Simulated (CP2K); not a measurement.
The system is In2Pt (Damiaoite).

```
Pt In
1.0
     4.50003    0.00000    0.00000
     2.25001    3.89714    0.00000
     2.25001    1.29905    3.67426
Pt In
1 2
Direct
  0.00000 0.00000 0.00000
  0.75000 0.75000 0.75000
  0.25000 0.25000 0.25000
```

| Item | Value |
| --- | --- |
| Program | CP2K 2026.2 |
| Task | single point |
| Functional | PBE |
| Potentials or basis | POTENTIAL_UZH Pt GTH-PBE-q18, In GTH-PBE-q13; TZVP-MOLOPT-PBE-GTH basis |
| Density cutoff | 6123 eV |
| k mesh | 7 × 7 × 7 |
| Occupations | fermi-dirac, width 0.05 eV |
| Spin | no spin polarisation |

On this cell: pressure 6.4 GPa; largest force zero by symmetry; band gap on the k mesh none (metal or under the smearing width).

The same run follows on a disturbed copy (atoms moved at random, drawn with an rms of 0.05 Å):

```
Pt In
1.0
     4.50003    0.00000    0.00000
     2.25001    3.89714    0.00000
     2.25001    1.29905    3.67426
Pt In
1 2
Direct
  0.99271 0.01385 0.00966
  0.75192 0.74677 0.75092
  0.25233 0.23874 0.23766
```

Question: What changes?

Answer: The energy (extrapolated to zero smearing) moves by +29.3 meV/atom; pressure 7.2 GPa; largest force 1.200 eV/Å; band gap on the k mesh none (metal or under the smearing width).

Forces on the atoms (eV/Å):
```
Pt  -0.528 -0.947 -0.514
In  -0.055  0.256  0.013
In   0.583  0.691  0.501
```

Stress tensor (GPa, compression positive):
```
8.98 1.22 0.89
1.22 6.87 0.38
0.89 0.38 5.78
```

Caveats: the basis of atomic orbitals isn't converged, which shifts pressures, moduli and gaps.

Of two timed runs behind this (PBE single point; inputs of 3 atoms), the shorter needed 1.9 min of wall time and the longer 2.7 min, on one thread of Arm Neoverse V2. Launch command: `OMP_NUM_THREADS=1 cp2k.psmp -i in2pt_scf.inp -o in2pt_scf.out`. The hosts were shared, so the times are rough.
